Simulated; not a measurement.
NaYF₄ (P4/mmm) from a database structure, relaxed with r2SCAN, was run in a PAW code under altered settings. All numbers are computed, without spin polarisation but where a row says otherwise.

```xyz
6
Lattice="3.7883 0.0000 0.0000 0.0000 3.7883 0.0000 0.0000 0.0000 5.4498" Properties=species:S:1:pos:R:3 pbc="T T T"
Na    0.0000    0.0000    0.0000
Y     1.8941    1.8941    2.7249
F     1.8941    0.0000    3.9923
F     0.0000    1.8941    1.4576
F     1.8941    0.0000    1.4576
F     0.0000    1.8941    3.9923
```

The base run's other keys:
```yaml
kpoints:
  mp_grid: { grid: [4, 4, 2] }
hamiltonian:
  xc: hse06
scf:
  occupations: { method: fixed }
  n_extra_bands: 5
```

It takes 15 iterations with 1507 plane waves at 420 eV and 12 k points, and leaves a mean stress of +0.73 GPa. The gap over this mesh is 9.209 eV. It ran on 4 threads of Arm Neoverse N1, with other jobs on the host.

Outcomes, with energy and stress as changes against the base:
```csv
setting,outcome,ΔF (meV/atom),Δ mean stress (GPa),gap on the mesh (eV),iterations,wall time
"PBE hybrid, exx coeff 0.35, omega 0.1 1/Å",converged,–,-1.0,10.618,15,19 s
"kpoints.mp_grid.shift: [0.5, 0.5, 0.5]",converged,-0.6,0.0,9.850,15,14 s
```
A dash marks a value that wasn't obtained or can't be compared. Stress is positive in compression. The base took 19 s. The base's mesh is coarse for a hybrid, so its own values aren't converged.

- PBE hybrid, exx coeff 0.35, omega 0.1 1/Å. That is 35 % exact exchange, screened with ω = 0.1 1/Å, against HSE06's 25 % screened at 0.208 1/Å. The mean stress moves by -1.0 GPa and the gap on the mesh by +1.410 eV (to 10.618). Totals of different functionals aren't comparable. The program warns that on this mesh the truncation of the exchange isn't bounded, so part of the change can be an error of the mesh.
- kpoints.mp_grid.shift: [0.5, 0.5, 0.5]. The free energy moves by -0.6 meV an atom, the mean stress by 0.0 GPa and the gap on the mesh by +0.641 eV (to 9.850). The gap changes mostly because other points are sampled; a mesh that misses a band edge overestimates it.

The program warns that its thresholds are loose for a hybrid's stress.

The meshes of the hybrids are coarse, so their gaps aren't converged to the digits shown.
